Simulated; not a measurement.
# LaSi3Ir: pressure against volume ratio

All results are calculated. Plane-wave density functional theory, PAW datasets, Gaussian smearing 0.05 eV: equation of state, the given cell scaled in volume with shape and atoms relaxed at each volume.

The cell before it is scaled or strained (space group I4mm, No. 107):
```
CELL_PARAMETERS angstrom
-2.15010 2.15010 4.94470
2.15010 -2.15010 4.94470
2.15010 2.15010 -4.94470
ATOMIC_POSITIONS crystal
La 0.99870 0.99870 0.00000
Si 0.76230 0.26230 0.50000
Si 0.26230 0.76230 0.50000
Si 0.41210 0.41210 0.00000
Ir 0.65410 0.65410 0.00000
```

Settings of every row: paw set soft_2; functional PBE; spin treatment none; moment partition spheres; spin axis none; wave cutoff 420 eV; k mesh 10x10x10; symmetry use detected.

Atom hubbard u: 0 on all atoms.

Limits: no spin-orbit coupling, which can matter with elements this heavy.

```csv
row,volume ratio,V (Å³/atom),pressure (GPa),energy above given cell (meV per atom)
1,0.945,17.281,7.889,23.49
2,0.96,17.555,5.494,12.07
3,0.98,17.921,2.596,2.91
4,1,18.287,?,?
5,1.02,18.653,-2.327,2.69
6,1.04,19.018,-4.413,10.42
7,1.07,19.567,-7.133,30.32
8,1.1,20.116,-9.409,58.78
```

Question: what pressure should row 4 give?

Worked fit of pressure. Take u = (V_r/V)^(2/3) − 1 with V_r = 18.653 Å³ an atom, which is twice the finite (Eulerian) strain; such expansions in the strain, on which the Birch-Murnaghan equation of state is built, carry the rest volume and the bulk modulus. The shown rows have u = 0.05225, 0.04127, 0.02705, 0, -0.01284, -0.03139, -0.04909. Least squares give pressure = −2.3326 + 168.932 × u + 506.81 × u² GPa; a straight line predicts inner rows, each left out in turn, worse (root mean square 0.47 against 0.011 GPa). The rows lie off it by 0.011, -0.008, -0.012, 0.006, 0.005, 0.003, -0.005 (root mean square 0.0078 GPa). The pressure vanishes at u = 0.0133, or V = 18.29 Å³ an atom, and there the bulk modulus with shape and atoms relaxed is B = −V dP/dV = (2/3)(1 + u) dP/du = 123 GPa. The withheld row has u = 0.0133, so the fit gives −2.3326 + 168.932 × (0.0133) + 506.81 × (0.0133)² = 0.004 GPa.

The calculation gave 0.002 GPa. The fit lies 0.002 GPa (100 % of the value, 0.012 % of the column's range) above it; its largest miss of a shown row is 0.012 GPa.

The other values of row 4: energy above given cell 0 meV per atom.

Wall-clock times with 5 atoms in the input, where recorded: PBE fixed-volume relaxation (7 runs), 18 to 22 s each; PBE single point, 28 s. They ran on 4 threads of Intel Xeon 6975P-C (Granite Rapids). Launch command: `dft run input.yaml --threads 4 --pin off --max-ram 8192MiB --backend cpu --events-out ev --progress --plain --runs-dir out`. The times give a sense of scale, and aren't a controlled comparison. The hosts were shared with other jobs. The program was a development build.
